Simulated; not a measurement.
input.yaml

```yaml
crystal:
  lattice:
    - [0.0, 2.144685, 2.144685]
    - [2.144685, 0.0, 2.144685]
    - [2.144685, 2.144685, 0.0]
  atoms:
    - { symbol: Ti, position: [0.0, 0.0, 0.0], spin: 1.0 }
    - { symbol: O, position: [0.5, 0.5, 0.5] }
basis:
  ecutwfc: 420
kpoints:
  mp_grid: { grid: [8, 8, 8] }
hamiltonian:
  xc: pbe
scf:
  occupations: { method: gaussian, width: 0.1 }
  lower_state_search: "off"
output:
  forces: true
  stress: true
  eigenvalues: true
  populations: true
magnetization:
  spin_polarized: true
```

Command:
```bash
dft run input.yaml --threads 1 --pin off --max-ram 2560MiB --backend cpu --events-out ev --progress --plain --runs-dir out
```

These are results of DFT PBE, scalar-relativistic, plane waves, PAW, not measurements.

Part of what the program printed, abridged (final results; tables in files aren't shown):

```
WARN: the starting moments were not kept: the SCF closed with an absolute magnetisation of 5.9e-6 μB, where they sum to 1 μB in size (1 site). That is at most 0.1 of that sum. Measured as dr2_m measures the in/out step, that magnetisation stands 1.7e-11 eV from none, at or under the dr2_threshold of 1.0e-7 eV: it is no larger than a step whose dr2_m would equal this threshold. The system may hold no moment; this SCF shows only that its start led to no more than that. To try another start: raise the starting moments (crystal.atoms[].spin, magnetization.per_species, magnetization.initial_magnetization, or on a non-collinear deck that types none of these the spinor_matrix: blocks that start its ...
SCF 1 converged in 20 iterations: F = -3069.168081 eV  dr2 = 1.32e-13
SCF converged after 20 iterations
Magnetization: 0.0000 μB (9.0000 up, 9.0000 down)
Absolute magnetization: 0.0000 μB (∫|ρ↑−ρ↓|, with the PAW one-centre terms)
Spin contamination: 0.0000 ħ² per cell (⟨S²⟩ above its minimum at these occupations)
Per-site moments (μB) at R_I (Å): [(4.03463032e-6, 0.88468256), (2.68210803e-7, 0.88468256)]
Free energy (F): -3069.168081 eV
Harris-Foulkes:  -3069.168081 eV  (|F-HF|=9.09e-13)
Internal energy: -3069.157493 eV  (E = F + TS)
E sigma→0 (E₀):  -3069.162787 eV
Entropy (-TS):   -0.010588 eV (-5.294 meV/atom)
Fermi energy:    17.424466 eV
--- Per-component energies (eV) ---
  E_band       = -99.996764
  E_kinetic    = 451.904850
  E_local      = -917.981645  (includes V_loc(G=0)·N_el)
  E_nonlocal   = 57.608259
  E_hartree    = 367.195724
  E_xc         = -172.517904
  E_vxc        = -217.965701  (∫ρ·V_xc dr)
  E_paw        = -1206.725760  (= ΣΔE_a)
  E_vpaw       = -207.956513  (= ΣTr[D̂ρ^β])
  E_aug_tail   = 0.002538  (compensation charges beyond the density's cutoff)
  E_ewald      = -1648.643553
  E_smearing   = -0.010588  (= −TS)
--- Forces (eV/Å), atoms counted from 1 ---
  atom   1  Ti     0.00000000     0.00000000     0.00000000
  atom   2  O      0.00000000     0.00000000     0.00000000
--- Stress (GPa, compression-positive) ---
       -1.053041       0.000000       0.000000
        0.000000      -1.053041       0.000000
        0.000000       0.000000      -1.053041
  P = ⅓ Tr σ = -1.0530 GPa (-10.530 kbar)
--- Band table (eV; the first three rows and the last of 58) ---
  k-point 0 ↑: bands = ["-40.6856", "-16.7412", "-16.7412", "-16.7412", "-4.9318", "11.7170", "11.7170", "11.7170", "16.3538", "16.3538", "16.3538", "17.6507", "17.6507", "18.0615"]
  k-point 1 ↑: bands = ["-40.6727", "-16.8430", "-16.7486", "-16.7486", "-4.7368", "10.8932", "11.3075", "11.3075", "16.4920", "16.6396", "16.6396", "18.2133", "18.2133", "18.8711"]
  k-point 2 ↑: bands = ["-40.6414", "-17.0802", "-16.7664", "-16.7664", "-4.2588", "9.3506", "10.5244", "10.5244", "16.9083", "17.3398", "17.3398", "19.4402", "19.4402", "20.4341"]
  k-point 28 ↓: bands = ["-40.5684", "-17.0867", "-17.0867", "-16.9712", "-3.9607", "9.6303", "9.6754", "9.6754", "17.0820", "17.0820", "19.0596", "19.3031", "20.2492", "27.1963"]
--- Löwdin populations: 2 sites ---
  site symbol q [e]    m [muB]
     0     Ti     11.2372     0.0000
     1      O      6.6870     0.0000
  spilling = 0.004209 (of n_electrons = 18.000000)
```

The calculation finished and met its thresholds.

The run took 1.9 s on 1 thread of Intel(R) Xeon(R) 6975P-C (Granite Rapids), on a shared host, peak memory 0.4 GiB.

The k mesh is coarse.